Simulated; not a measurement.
# Convergence test, Ge₂Pt

Method: DFT PBE, scalar-relativistic, plane waves, PAW.

```cif
data_structure
_symmetry_space_group_name_H-M 'P 1'
_symmetry_Int_Tables_number 1
_cell_length_a 5.7790
_cell_length_b 6.1970
_cell_length_c 2.9140
_cell_angle_alpha 90.000
_cell_angle_beta 90.000
_cell_angle_gamma 90.000
_cell_volume 104.36
loop_
_atom_site_label
_atom_site_type_symbol
_atom_site_fract_x
_atom_site_fract_y
_atom_site_fract_z
_atom_site_occupancy
Ge1 Ge 0.17000 0.62500 0.00000 1
Ge2 Ge 0.83000 0.37500 0.00000 1
Ge3 Ge 0.33000 0.12500 0.50000 1
Ge4 Ge 0.67000 0.87500 0.50000 1
Pt1 Pt 0.00000 0.00000 0.00000 1
Pt2 Pt 0.50000 0.50000 0.50000 1
```

| Property | Result |
| --- | --- |
| plane-wave cutoff | 420 eV |
| Γ-centred k-mesh | 3×3×6 |
| spin treatment | unpolarised |

The atoms stay fixed while the smearing width on a coarse mesh is varied. ΔE is the energy extrapolated to zero smearing, less that of the reference run (6×6×12 Γ-centred mesh, Gaussian smearing 0.1 eV). The cell isn't necessarily relaxed at this level. Spin–orbit coupling is left out. Pressure is positive in compression.

```tsv
rule, width (eV)	ΔE (meV/atom)	ΔF, free energy (meV/atom)	P (GPa)	largest change of a force component (eV/Å)
Gaussian 0.01	-14.3	-13.4	6.50	0.062
Gaussian 0.05	-14.3	-13.4	6.50	0.062
Gaussian 0.1	-14.2	-13.5	6.49	0.060
Gaussian 0.2	-13.5	-14.6	6.50	0.043
Gaussian 0.4	-11.4	-22.8	6.59	0.017
```

Cost: 5 runs of about 0.34 core-minutes in all, on Arm Neoverse V2 (shared hosts).